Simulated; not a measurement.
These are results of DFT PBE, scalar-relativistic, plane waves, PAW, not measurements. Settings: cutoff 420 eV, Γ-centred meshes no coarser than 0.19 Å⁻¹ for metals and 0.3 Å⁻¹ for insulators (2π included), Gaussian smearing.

All energies are static (0 K, no zero-point motion). The comparison covers the computed candidates alone. For metals, differences of a few meV/atom aren't resolved. Spin–orbit coupling is left out. No run is spin-polarised.

4 distinct structures were compared, and only named types are asked about.

Task: Which is lower for GaSb, the wurtzite or the zinc blende structure, and by how much?

Result: The zinc blende structure, by 13 meV/atom. It takes 30.0 Å³/atom against 30.0.

Timing: 11 of the runs behind this (PBE cell relaxation) took 9.5 s to 4.2 min of wall time each (median 92 s), on 1 to 2 threads of various AMD EPYC, Arm Neoverse and Intel Xeon processors (where recorded). Some shared hosts; development build.
